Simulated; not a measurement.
# Trial structures of ScTaN₂: starts and ends

All numbers below come from DFT PBE, scalar-relativistic, plane waves, PAW. Settings: cutoff 420 eV, Γ-centred meshes spaced at most about 0.3 Å⁻¹, and about 0.25 Å⁻¹ or finer for metals (2π included), Gaussian smearing. No spin polarisation in the final relaxations.

Each guess was relaxed in cell and atoms at zero pressure, within the symmetry of its start. All energies are static (0 K, no zero-point motion). Coordination counts N atoms around Sc and Ta (those within 1.25 times the shortest such distance or 1.15 times the sum of covalent radii).

| guess | made from | start group | V start (Å³/atom) | end group | V end (Å³/atom) | coordination at the end | gap on mesh (eV) | E over the lowest end (meV/atom) |
| --- | --- | --- | --- | --- | --- | --- | --- | --- |
| 1 | random cell | P-3m1 | 14.7 | P-3m1 | 11.3 | Sc 6, Ta 6 | 0 | 391 |
| 2 | a Materials Project cell | P6_3/mmc | 10.8 | P6_3/mmc | 10.8 | Sc 6, Ta 6 | 0 | 0 |
| 3 | random cell | C2/m | 16.0 | ? | ? | ? | ? | ? |
| 4 | random cell | Cmmm | 16.3 | Cmmm | 15.5 | Sc 4, Ta 2 | 0 | 1492 |

Guess 3 as it starts:

```yaml
crystal:
  lattice:
    - [2.78781, -1.72495, 0.00000]
    - [2.78781, 1.72495, 0.00000]
    - [-1.24746, 0.00000, 6.66514]
  atoms:
    - { symbol: Sc, position: [0.00000, 0.00000, 0.50000] }
    - { symbol: Ta, position: [0.50000, 0.50000, 0.00000] }
    - { symbol: N, position: [0.50000, 0.50000, 0.50000] }
    - { symbol: N, position: [0.00000, 0.00000, 0.00000] }
```

Task: Fill in the missing row: what does this guess relax into, and where does it rank?

Result: It ends in Sc and Ta ordered on rock salt sites, space group P4/mmm (No. 123), with a = 3.143 Å, c = 4.406 Å, 10.9 Å³/atom and no gap; its coordination is Sc 6, Ta 6. It lies 163 meV/atom over the lowest end, above guess 2 and below guess 1. Counting N atoms around Sc and Ta, this end and the lowest (guess 2) both have Sc 6, Ta 6.

Space group P4/mmm (No. 123). a = 3.143 Å, b = 3.143 Å, c = 4.406 Å, α = 90.00°, β = 90.00°, γ = 90.00°
| atom | site | symmetry | x | y | z |
| --- | --- | --- | --- | --- | --- |
| Sc | 1b | 4/mmm | 0.0000 | 0.0000 | 0.5000 |
| Ta | 1c | 4/mmm | 0.5000 | 0.5000 | 0.0000 |
| N | 1d | 4/mmm | 0.5000 | 0.5000 | 0.5000 |
| N | 1a | 4/mmm | 0.0000 | 0.0000 | 0.0000 |

The zero of energy is the elements' standard structures at the same level (N₂ as a molecule); no fitted shifts are applied.

Task: Is the lowest end bound against the elements?

Result: Yes: its formation energy is −1.64 eV/atom. It lies below the elements, which doesn't yet make it stable against other compounds or structures.

Spin–orbit coupling, which can matter for Ta, is left out. The zero gap of P6_3/mmc may come from the functional, which often closes small gaps, or the cell may be a true semimetal. Cells relaxed within their symmetry can be saddle points. Some types were kept out of the candidates beforehand, so the set may lack a known form.

Time and hardware: 4 of the runs behind this (PBE cell relaxation; inputs of 4 to 8 atoms) took 60 s to 2.4 min of wall time each, on one thread of Arm Neoverse V2. Launch command: `dft run input.yaml --threads 1 --pin off --max-ram 2560MiB --backend cpu --events-out ev --progress --plain --runs-dir out`. The hosts were shared, so the times are rough. The program was a development build.
